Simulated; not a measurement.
# LDA, PBE, PBEsol and r²SCAN on YSe

```
CELL_PARAMETERS angstrom
0.00000 2.87500 2.87500
2.87500 0.00000 2.87500
2.87500 2.87500 0.00000
ATOMIC_POSITIONS crystal
Y 0.00000 0.00000 0.00000
Se 0.50000 0.50000 0.50000
```

Atoms are numbered in the order listed.

The cell is COD entry 1527462, as deposited and not checked against the literature; nothing was relaxed.

Spin polarisation is left out, and whether a magnetic state lies lower isn't shown here.

One fixed cell is solved with several functionals by frozen-core PAW, scalar-relativistically. A positive pressure means that the functional wants a larger cell.

The PAW files were made with PBE; their cores are remade for each functional.

Settings: a Γ-centred 7×7×7 k mesh, Fermi–Dirac smearing of 0.03 eV, cutoff 420 eV, no spin polarisation.

Cutoffs: PBE 420 eV, LDA 420 eV, PBEsol 420 eV, r²SCAN 500 eV.

| setting | P (GPa) | lowest level at Γ above −25 eV, from the valence-band top or, without a gap, the Fermi level (eV) |
| --- | --- | --- |
| PBE | 0.89 | -23.77 |
| LDA | -4.64 | -23.64 |
| PBEsol | -2.50 | -23.66 |
| r²SCAN | 0.47 | -24.89 |

Time and hardware: 4 timed runs behind this (inputs of 2 atoms) took 3.3 to 14 s of wall time each, on one thread of Arm Neoverse V1 (where recorded). Some hosts were shared with other jobs. The program was a development build.
